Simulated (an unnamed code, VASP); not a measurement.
One calculation of GaP, two programs

INCAR

```
PREC = Accurate
ENCUT = 600
EDIFF = 1E-6
ISMEAR = -1
SIGMA = 0.05
LREAL = False
LASPH = True
NELM = 60
ALGO = Normal
ISIF = 3
LWAVE = False
LCHARG = False
GGA = B5
ALDAX = 1.0
AGGAX = 1.0
AGGAC = 1.0
ALDAC = 0.0
IBRION = 2
NSW = 60
EDIFFG = -0.01
```

Contents of KPOINTS:

```
Automatic mesh
0
Gamma
  8 8 4
```

POSCAR

```
GaP
1.0
    3.8417188846      0.0000000000      0.0000000000
   -1.9208594423      3.3270261483      0.0000000000
    0.0000000000      0.0000000000      6.3329327300
Ga P
2 2
Direct
    0.3333333333      0.6666666667      0.0000544900
    0.6666666667      0.3333333333      0.5000544900
    0.3333333333      0.6666666667      0.3739455100
    0.6666666667      0.3333333333      0.8739455100
```

input.yaml

```yaml
crystal:
  lattice:
    - [3.8417188846, 0.0, 0.0]
    - [-1.9208594423, 3.3270261483, 0.0]
    - [0.0, 0.0, 6.33293273]
  atoms:
    - { symbol: Ga, position: [0.3333333333, 0.6666666667, 5.449e-05] }
    - { symbol: Ga, position: [0.6666666667, 0.3333333333, 0.50005449] }
    - { symbol: P, position: [0.3333333333, 0.6666666667, 0.37394551] }
    - { symbol: P, position: [0.6666666667, 0.3333333333, 0.87394551] }
hamiltonian:
  xc: blyp
  pseudopotentials: { kind: paw }
kpoints:
  mp_grid: { grid: [8, 8, 4] }
scf:
  occupations: { method: fermi_dirac, width: 0.05 }
output:
  forces: true
  stress: true
  eigenvalues: true
relax:
  f_tol: 0.01
  max_steps: 40
  cell: { stress_tol: 0.05 }
```

Measurements of this composition are mostly on another form, of space group No. 216.

Alike in both runs: task relaxation of cell and atoms; functional BLYP; k mesh 8 × 8 × 4; occupations fermi-dirac, width 0.05 eV; no spin polarisation.

|  | VASP | unnamed code |
| --- | --- | --- |
| version | VASP 6.6.1 | unnamed code |
| potentials or method | VASP PAW PBE potentials, release 64 (Ga_d, P) | unnamed-code PAW |
| plane-wave cutoff (eV) | 600 | 420 |
| valence electrons in the cell | 36 | 36 |

```csv
,VASP,unnamed code,unnamed code less VASP
"gap on the k mesh at the Fermi level, each at its own relaxed structure (eV)",1.06,1.05,-0.008
relaxed volume (Å³/atom),21.97,21.93,-0.032
relaxed cell length with the largest relative difference (Å),3.948,3.946,-0.0024
energy change over the relaxation (meV/atom),-33,-31,+1.6
```

Caveats: the PAW data sets were made with another functional, which shifts forces and pressure a little (VASP); the plane-wave basis is chosen anew once the cell has moved, so the energies of steps on either side of that aren't comparable (unnamed code); the PAW data sets come from PBE, with cores solved anew for the run's functional, which leaves a small shift of forces and pressure (unnamed code). Expect the measured gap to be larger: semilocal functionals such as BLYP lack the derivative discontinuity. A k mesh can miss the band edges.

Cost of the runs:

- unnamed code: 15 s of wall time on 2 threads of an Intel Xeon at 2.7 GHz, started by `dft run input.yaml --threads 2 --pin off --max-ram 5632MiB --backend cpu --events-out ev --progress --plain --runs-dir out`.

Each time is that of a single run on a host shared with other jobs, which can slow it. The unnamed code's time covers its whole relaxation, of 5 steps. The unnamed code was a development build.
